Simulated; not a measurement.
Crystal: NiHO2.

```xyz
4
Lattice="2.9786 0.0000 0.0000 -1.4893 2.5795 0.0000 0.0000 0.0000 4.5792" Properties=species:S:1:pos:R:3 pbc="T T T"
Ni    0.0000    1.7197    0.0325
O     1.4893    0.8598    1.0479
O     0.0000    0.0000    3.6200
H     1.4893    0.8598    2.0312
```

The cell comes from a database or a generator and needn't be the stable form of this composition.

| Quantity | Value |
| --- | --- |
| Program | unnamed code |
| Task | single point |
| Functional | PBE |
| Potentials or basis | built-in PAW |
| Cutoff | 420 eV (not typed: the program's choice for these potentials) |
| k mesh | 10 × 10 × 6 |
| Occupations | fermi-dirac, width 0.05 eV |
| Spin | collinear spin, ferromagnetic start |
| Starting moments | [1.0, 0.0, 0.0, 0.0] μB |

On this cell: pressure -5.3 GPa; largest force 0.877 eV/Å; net moment 1.00 μB per cell; site moments Ni +0.81; O +0.03, +0.08; H +0.00 μB; band gap on the k mesh none (metal or under the smearing width).

The same run follows on a disturbed copy (atoms moved at random, drawn with an rms of 0.05 Å):

```
CELL_PARAMETERS angstrom
2.97856 0.00000 0.00000
-1.48928 2.57951 0.00000
0.00000 0.00000 4.57925
ATOMIC_POSITIONS crystal
Ni 0.33423 0.67007 0.00855
O 0.65195 0.32914 0.23369
O 0.98988 0.00335 0.79632
H 0.67819 0.33504 0.44622
```

What does the disturbed cell give?

The energy (extrapolated to zero smearing) moves by +1.7 meV/atom; pressure -4.6 GPa; largest force 0.987 eV/Å; net moment 1.00 μB per cell; site moments Ni +0.80; O +0.03, +0.08; H +0.00 μB; band gap on the k mesh none (metal or under the smearing width).

Forces on the atoms (eV/Å):
```
Ni  -0.505 -0.137 -0.204
O    0.374  0.134 -0.903
O    0.202  0.035  0.700
H   -0.071 -0.031  0.407
```

Stress tensor (GPa, compression positive):
```
-5.36 -0.71 -0.37
-0.71 -5.32  0.15
-0.37  0.15 -2.98
```

Caveats: a cell with one magnetic atom can't hold antiferromagnetic order, which such compounds often take; semilocal functionals often make such compounds metallic where correlation or magnetic order opens a gap, which also shifts bond lengths.

Time and hardware: of two timed runs behind this (PBE single point; inputs of 4 atoms), the shorter took 11 s of wall time and the longer 37 s, on 2 threads of Arm Neoverse V1. Launch command: `dft run input.yaml --threads 2 --pin off --max-ram 5120MiB --backend cpu --events-out ev --progress --plain --runs-dir out`. The hosts were shared, and the program was a development build.
